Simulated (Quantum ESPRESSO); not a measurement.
TaF3 under changes of volume

One of the cells (14.843 Å³/atom); the others are scaled copies at fixed shape and fractional positions:

```xyz
4
Lattice="3.9012 0.0000 0.0000 0.0000 3.9012 0.0000 0.0000 0.0000 3.9012" Properties=species:S:1:pos:R:3 pbc="T T T"
Ta    0.0000    0.0000    0.0000
F     0.0000    0.0000    1.9506
F     0.0000    1.9506    0.0000
F     1.9506    0.0000    0.0000
```

* Program: Quantum ESPRESSO 7.5
* Functional: PBE
* Potentials or basis: SSSP 1.3 efficiency PBE
* Cutoff: 748 eV
* Density cutoff: 5987 eV
* k mesh: 7 × 7 × 7
* Occupations: fermi-dirac, width 0.05 eV
* Spin: no spin polarisation

| volume (Å³/atom) | energy over the lowest point (meV/atom) | pressure (GPa) |
| --- | --- | --- |
| 13.953 | 294.94 | 40.8 |
| 14.250 | 224.60 | 35.3 |
| 14.547 | 163.75 | 30.4 |
| 14.843 | ? | ? |
| 15.140 | 67.34 | 21.8 |
| 15.437 | 30.38 | 18.1 |
| 15.734 | 0.00 | 14.8 |

Q: What does the run at 14.843 Å³/atom give?

A: Energy over the lowest point 111.57 meV/atom; pressure 25.9 GPa.

Worked out: A Birch-Murnaghan fit of order 3 (a polynomial in V^(-2/3)) to the other rows has no minimum within the range. It gives 111.68 meV/atom at 14.843 Å³/atom, against the run's 111.57, and -dE/dV = 26.0 GPa, against 25.9.

Energies are extrapolated to zero smearing.

Cost: 7 timed runs behind this (PBE single point; inputs of 4 atoms) took 18 to 20 s of wall time each (median 19 s), on one thread of Intel Xeon 6975P-C (Granite Rapids). Launch command: `OMP_NUM_THREADS=1 pw.x -in pw.in > pw.out`. The hosts were shared, so the times are rough.
